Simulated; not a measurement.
## CuAu: the effect of functional

CuAu:

```
Au Cu
1.0
     1.43337    0.82756    4.22760
    -1.43337    0.82756    4.22760
     0.00000   -1.65511    4.22760
Au Cu
1 1
Cartesian
  0.0000 0.0000 0.0000
  0.0000 0.0000 6.3414
```

The cell comes from a database or a generator and needn't be the stable form of this composition.

The cell isn't the ideal one: volume scaled by 0.98.

Alike in all runs:

| Item | Value |
| --- | --- |
| Program | unnamed code |
| Task | single point |
| Potentials or basis | all-electron LAPW, scalar-relativistic |
| Cutoff | 278 eV (chosen from the basis error) |
| Basis error allowed | 0.001 eV/atom |
| k mesh | 11 × 11 × 11 |
| Occupations | fermi-dirac, width 0.05 eV |
| Spin | no spin polarisation |

```tsv
functional	pressure (GPa)
LDA	-10.4
PBEsol	-5.5
r2SCAN	?
```

Question: What does the run with functional r2SCAN give?

Answer: Pressure -2.0 GPa.

Runs at the PBE level aren't shown here.

Wall time of the runs with 2 atoms in the input: LDA single point, 57 s; PBEsol single point, 69 s; r2SCAN single point, 85 s. They ran on one thread of Intel Xeon at 2.7 GHz. Each time covers all that its run computed. The hosts were shared, and the program was a development build.
